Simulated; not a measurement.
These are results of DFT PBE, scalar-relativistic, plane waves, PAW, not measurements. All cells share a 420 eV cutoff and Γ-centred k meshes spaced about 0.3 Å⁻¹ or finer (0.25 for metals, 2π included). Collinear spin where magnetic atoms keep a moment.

All energies are static (0 K, no zero-point motion).

Two forms of YbRh2 were relaxed alike.

A. (no moments)

```xyz
6
Lattice="0.0000 3.7624 3.7624 3.7624 0.0000 3.7624 3.7624 3.7624 0.0000" Properties=species:S:1:pos:R:3 pbc="T T T"
Yb    0.0000    0.0000    0.0000
Yb    1.8812    1.8812    1.8812
Rh    4.7030    4.7030    4.7030
Rh    2.8218    2.8218    4.7030
Rh    2.8218    4.7030    2.8218
Rh    4.7030    2.8218    2.8218
```

B. (ferromagnetic moments up to 0.3 μB)

```xyz
6
Lattice="5.1153 0.0000 0.0000 0.0000 5.1153 0.0000 0.0000 0.0000 4.5016" Properties=species:S:1:pos:R:3 pbc="T T T"
Yb    0.0000    0.0000    2.2508
Yb    2.5576    2.5576    2.2508
Rh    0.9042    3.4619    0.0000
Rh    4.2111    1.6534    0.0000
Rh    3.4619    4.2111    0.0000
Rh    1.6534    0.9042    0.0000
```

Problem. Which would you expect to be lower, and how large is the difference?

Solution. A is lower, by 262 meV/atom. A has the cubic Laves (C15) type, space group Fd-3m (No. 227), 17.8 Å³/atom and no gap on its mesh; B has space group P4/mbm (No. 127), 19.6 Å³/atom and no gap. Counting all near atoms (those within 1.25 times the shortest distance at each site; a plus sign parts nearer from farther groups), A has Yb 16, Rh 6+6 and B has Yb 8+4, Rh 5+4. Their magnetic states differ too. The denser one is the lower, and pressure would at first widen the difference. In A, Yb has 12 Rh at 3.12 Å and 4 Yb at 3.26 Å; around Rh lie 6 Rh at 2.66 Å and 6 Yb at 3.12 Å. In B, Yb is surrounded by 8 Rh at 2.94 Å and 4 Yb at 3.62 Å; Rh has 5 Rh at 2.56–2.67 Å and 4 Yb at 2.94 Å. Both come from trial cells of a structure search. A has the structure into which a cell as deposited in COD relaxes.

The 4f shell of Yb is treated without a Hubbard U. The magnetic state reached may not be the lowest. Trial moments fell under 0.15 μB along the way in Fd-3m; another start might hold them. Cells relaxed within their symmetry can be saddle points. Some candidate types were left out of the draw beforehand, so a known form may be missing.

Wall time of the runs, where recorded: PBE single point (6 atoms), 23 s on one thread; PBE cell relaxation (4 runs, 6 atoms), 52 s to 6.6 min each on one thread; PBE phonon run, 11 min on 3 threads. They ran on Intel Xeon at 2.7 GHz. Launch command of the longest: `dft run input.yaml --threads 3 --pin off --max-ram 7680MiB --backend cpu --events-out ev --progress --plain --runs-dir out`. Each time covers all that its run computed. The hosts were shared, so the times are rough. The program was a development build.
